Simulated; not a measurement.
# LaRuSi

Level of theory: DFT, r²SCAN, scalar-relativistic, no spin polarisation; plane waves to 500 eV with PAW datasets, 8×8×4 k-mesh, Gaussian smearing of 0.05 eV. The datasets are the program's generated set soft_2.

```cif
data_structure
_symmetry_space_group_name_H-M 'P 1'
_symmetry_Int_Tables_number 1
_cell_length_a 4.2451
_cell_length_b 4.2451
_cell_length_c 7.1894
_cell_angle_alpha 90.000
_cell_angle_beta 90.000
_cell_angle_gamma 90.000
_cell_volume 129.56
loop_
_atom_site_label
_atom_site_type_symbol
_atom_site_fract_x
_atom_site_fract_y
_atom_site_fract_z
_atom_site_occupancy
La1 La 0.50000 0.00000 0.68615 1
La2 La 0.00000 0.50000 0.31385 1
Si1 Si 0.50000 0.00000 0.16238 1
Si2 Si 0.00000 0.50000 0.83762 1
Ru1 Ru 0.00000 0.00000 0.00000 1
Ru2 Ru 0.50000 0.50000 0.00000 1
```

The chain of runs began from a cell as deposited in COD, expanded in volume.

Cell and atoms are those of this level's equilibrium.

Path: Γ–X–M–Γ–Z–R–A–Z | X–R | M–A, with Γ = (0.000, 0.000, 0.000), X = (0.000, 0.500, 0.000), M = (0.500, 0.500, 0.000), Z = (0.000, 0.000, 0.500), R = (0.000, 0.500, 0.500), A = (0.500, 0.500, 0.500) in reciprocal vectors of the calculation's cell.

Is it a metal or an insulator, and if it has a gap, where are the band edges on this path?

A metal: bands cross the Fermi level.

Levels between -5 and 3 eV from the Fermi level at the path's named points:
```tsv
point	below E_F (eV)	above E_F (eV)
Γ	-4.82 -4.09 -4.09 -3.91 -3.88 -2.60 -2.25 -2.25 -0.51 -0.51 -0.44 -0.18	0.40 0.76 1.00 1.24 2.02 2.02 2.12 2.23 2.23 2.48 2.58 2.72 2.72 2.78 2.79 2.88 2.88 2.97
X	-3.86 -3.86 -3.83 -3.83 -3.15 -3.15 -2.38 -2.38 -2.16 -2.16 -1.26 -1.26 -0.46 -0.46	1.32 1.32 2.11 2.11 2.33 2.33 2.58 2.58 2.69 2.69 2.78 2.78 2.81 2.81 2.94 2.94
M	-2.85 -2.85 -2.31 -2.31 -2.17 -2.17 -1.48 -1.48 -1.03 -1.03 -0.34 -0.34	0.56 0.56 1.81 1.81 2.47 2.47 2.52 2.52 2.65 2.65 2.69 2.69 2.70 2.70 2.81 2.81 2.83 2.83
Z	-4.91 -4.67 -4.08 -4.08 -3.91 -2.35 -2.29 -2.29 -0.75 -0.42 -0.34 -0.34 -0.31	1.24 1.37 1.70 1.70 2.25 2.45 2.45 2.48 2.55 2.55 2.57 2.69 2.80 2.81 2.85 2.94 2.94 3.00
R	-4.04 -4.04 -3.81 -3.81 -3.48 -3.48 -2.36 -2.36 -1.99 -1.99 -1.22 -1.22	0.45 0.45 0.84 0.84 1.32 1.32 2.50 2.50 2.52 2.52 2.77 2.77 2.77 2.77 2.82 2.82 2.88 2.88
A	-2.83 -2.83 -2.49 -2.49 -2.19 -2.19 -1.51 -1.51 -1.03 -1.03 -0.64 -0.64	1.06 1.06 1.75 1.75 2.47 2.47 2.52 2.52 2.57 2.57 2.72 2.72 2.74 2.74 2.80 2.80 2.80 2.80
```

Spin–orbit coupling, which matters for such heavy elements, is left out.

Time and hardware: the r2SCAN single point behind this (6 atoms in its input) took 46 s (wall time) on 4 threads of Arm Neoverse V2, with a peak memory of 1.1 GiB. Command: `dft run input.yaml --threads 4 --pin off --max-ram 8192MiB --backend cpu --events-out ev --progress --plain --runs-dir out`. The host was shared with other jobs. The program was a development build.
